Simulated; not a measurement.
The calculation used DFT PBE, scalar-relativistic, plane waves, PAW. Settings: cutoff 420 eV, Γ-centred meshes spaced at most about 0.3 Å⁻¹, and about 0.25 Å⁻¹ or finer for metals (2π included), Gaussian smearing. No spin polarisation.

These are static total energies at zero pressure.

Two relaxed structures of Cr2B3:

1.

```yaml
crystal:
  lattice:
    - [3.52773, 0.00000, 0.00000]
    - [-1.76386, 3.05510, 0.00000]
    - [0.00000, 0.00000, 4.10216]
  atoms:
    - { symbol: Cr, position: [0.33333, 0.66667, 0.23491] }
    - { symbol: Cr, position: [0.66667, 0.33333, 0.76509] }
    - { symbol: B, position: [0.00000, 0.00000, 0.00000] }
    - { symbol: B, position: [0.33333, 0.66667, 0.73662] }
    - { symbol: B, position: [0.66667, 0.33333, 0.26338] }
```

2.

```yaml
crystal:
  lattice:
    - [3.99421, 0.00000, 0.00000]
    - [-1.99711, 3.45909, 0.00000]
    - [0.00000, 0.00000, 3.61257]
  atoms:
    - { symbol: Cr, position: [0.33333, 0.66667, 0.00000] }
    - { symbol: Cr, position: [0.66667, 0.33333, 0.00000] }
    - { symbol: B, position: [0.50000, 0.00000, 0.50000] }
    - { symbol: B, position: [0.00000, 0.50000, 0.50000] }
    - { symbol: B, position: [0.50000, 0.50000, 0.50000] }
```

Task: Which form is favoured at zero pressure, and by what margin per atom?

Result: Cell 2 is lower, by 19 meV/atom. Cell 1 has space group P-3m1 (No. 164), 8.8 Å³/atom and no gap on its mesh; cell 2 has space group P6/mmm (No. 191), 10.0 Å³/atom and no gap. Counting B atoms around Cr (those within 1.25 times the shortest such distance or 1.15 times the sum of covalent radii, 1.27 where that leaves under three; a plus sign parts nearer from farther groups), cell 1 has Cr 5+3 and cell 2 has Cr 6. Cell 2 holds B–B nets (shortest 2.00 Å); in cell 1 the shortest B–B distance is 2.31 Å. The lower one is the more open, so pressure narrows the difference. Even the lower one lies +0.26 eV/atom against the reference forms of the elements (uncorrected), so neither is stable at this level. In cell 1, Cr has 5 B at 2.04–2.06 Å and 3 B at 2.25 Å; B on a site of symmetry -3m is surrounded by 6 Cr at 2.25 Å and 6 B at 2.31 Å; around B on a site of symmetry 3m lie 5 Cr at 2.04–2.06 Å and 3 B at 2.31 Å. In cell 2, Cr is surrounded by 6 B at 2.14 Å and 3 Cr at 2.31 Å; B is surrounded by 4 B at 2.00 Å and 4 Cr at 2.14 Å. Both come from invented guesses. Shaken at random and relaxed again, cell 2 falls into a cell with space group Pmc2_1 (No. 26), 16 meV/atom lower, so it is a saddle point or a shallow minimum. The lowest form computed isn't among them: it has space group Cmcm (No. 63), 7.8 Å³/atom, is reached from a cell as deposited in COD and lies 0.69 eV/atom below the best shown.

The k mesh leaves some 4 meV/atom of noise in the energy of each metallic cell. A magnetic state wasn't ruled out in cells without spin, among them P-3m1. Cells without such a test can be saddle points. Some types were kept out of the candidates beforehand, so the set may lack a known form.
